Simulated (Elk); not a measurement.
## Ir: interstitial charge against volume per atom

All results are calculated (Elk 11.2.3 patched). All-electron APW+lo DFT of a crystal at fixed atoms; charges and moments inside the muffin-tin spheres and between them, moments signed along the start.

Cell of the first row (space group Fm-3m, No. 225):
```
cell vectors (Å)
   0.0000     1.8805     1.8805
   1.8805     0.0000     1.8805
   1.8805     1.8805     0.0000
atoms (fractions of the cell vectors)
Ir  0.00000  0.00000  0.00000
```

Settings of every row: method all-electron APW+lo; functional PBE; relativity scalar; k mesh 15x15x15; filling fermi-dirac; smearing width 0.0816 eV; radius times cutoff 8; density cutoff 16 1/bohr; wave l max 10; potential l max 7; inner l max 3; radial mesh scale 2; empty states per atom 8; radial step 4; loop limit 120; point nuclei yes; added local orbitals none.

Atom:
| element | start moment (sign of the seed field) | sphere radius (Å) |
| --- | --- | --- |
| Ir | 0 | 1.2489 |

Limits: no spin-orbit coupling on heavy atoms.

| row | volume per atom (Å³) | interstitial charge (electrons) |
| --- | --- | --- |
| 1 | 13.3 | 1.9052 |
| 2 | 13.307 | 1.9065 |
| 3 | 13.583 | 1.9540 |
| 4 | 13.725 | ? |
| 5 | 13.866 | 1.9991 |
| 6 | 14.149 | 2.0410 |
| 7 | 14.291 | 2.0608 |
| 8 | 14.432 | 2.0799 |
| 9 | 14.574 | 2.0984 |
| 10 | 14.715 | 2.1163 |
| 11 | 14.998 | 2.1500 |

Question: what interstitial charge should row 4 give?

Worked fit of interstitial charge. Take t = volume per atom − 14, in Å³. The shown rows have t = -0.7, -0.693, -0.417, -0.134, 0.149, 0.291, 0.432, 0.574, 0.715, 0.998. Least squares give interstitial charge = 2.01907 + 0.14936 × t − 0.01853 × t² electrons; a straight line predicts inner rows, each left out in turn, worse (root mean square 0.005 against 0.00033 electrons). The rows lie off it by -0.0002, -0.0002, 0.0004, 0.0004, 0.0001, -0.0002, -0.0002, -0.0003, -0.0001, 0.0003, a smooth pattern that one more power would take up: the form is only approximate. The withheld row has t = -0.275, so the fit gives 2.01907 + 0.14936 × (-0.275) − 0.01853 × (-0.275)² = 1.9766 electrons.

The calculation gave 1.9770 electrons. The fit lies 0.0004 electrons (0.16 % of the column's range) below it; its largest miss of a shown row is 0.0004 electrons.

Timing: 11 timed runs behind this took 21 to 45 s of wall time each (median 42 s), on one thread of various Arm Neoverse processors (where recorded). Launch command of the longest: `OMP_NUM_THREADS=1 elk`. Some hosts were shared with other jobs, which can slow a run.
